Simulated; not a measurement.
A (001) slab of TaGa$_{3}$ (I4/mmm (No. 139)), 6 planes, outer planes TaGa (top) and Ga (bottom), with 12 atoms (Ta3Ga9) in a surface cell of A = 14.664 Å², as cut from the bulk:

```xyz
12
Lattice="3.8294 0.0000 0.0000 0.0000 3.8294 0.0000 0.0000 0.0000 25.9445" Properties=species:S:1:pos:R:3 pbc="T T T"
Ga    1.9147    0.0000    7.5000
Ga    0.0000    1.9147    7.5000
Ta    1.9147    1.9147    9.6889
Ga    0.0000    0.0000    9.6889
Ga    0.0000    1.9147   11.8778
Ga    1.9147    0.0000   11.8778
Ta    0.0000    0.0000   14.0667
Ga    1.9147    1.9147   14.0667
Ga    1.9147    0.0000   16.2556
Ga    0.0000    1.9147   16.2556
Ta    1.9147    1.9147   18.4445
Ga    0.0000    0.0000   18.4445
```

Level of theory: DFT PBE, scalar-relativistic, plane waves, PAW. Settings: cutoff 420 eV, Γ-centred mesh 9×9×1 on the computed 12-atom cell, Gaussian smearing of 0.10 eV; no spin polarisation. The cell repeats along c with a dipole correction in the vacuum.

Against the same 12 atoms in the bulk, the slab as cut lies 2.737 eV higher and the relaxed slab 2.173 eV higher.

Q: Work out the surface energy before and after relaxation.

A: The slab has two faces, so γ = (E_slab − N·E_bulk)/(2A), the mean of both. As cut: 2.737/(2 × 14.664) = 0.0933 eV/Å², and 1 eV/Å² = 16.02 J/m², so γ = 1.50 J/m². Relaxed: 2.173/(2 × 14.664) = 0.0741 eV/Å² = 1.19 J/m². Relaxation recovers 21 % of the cost of cutting.

Q: What is the ideal work of this cut, per area?

A: Griffith's ideal work is 2γ: 2.99 J/m² if the new faces stay rigid, 2.37 J/m² if they relax. One thickness was run, 6 planes, so γ can still shift with it.

Wall times, where recorded: PBE single point (2 runs, 4 to 12 atoms), 19 to 62 s each; PBE cell relaxation (4 atoms), 3.4 min; PBE relaxation (12 atoms), 7.8 min. They ran on one thread (processor not recorded). The times give a sense of scale, and aren't a controlled comparison. The program was a development build.
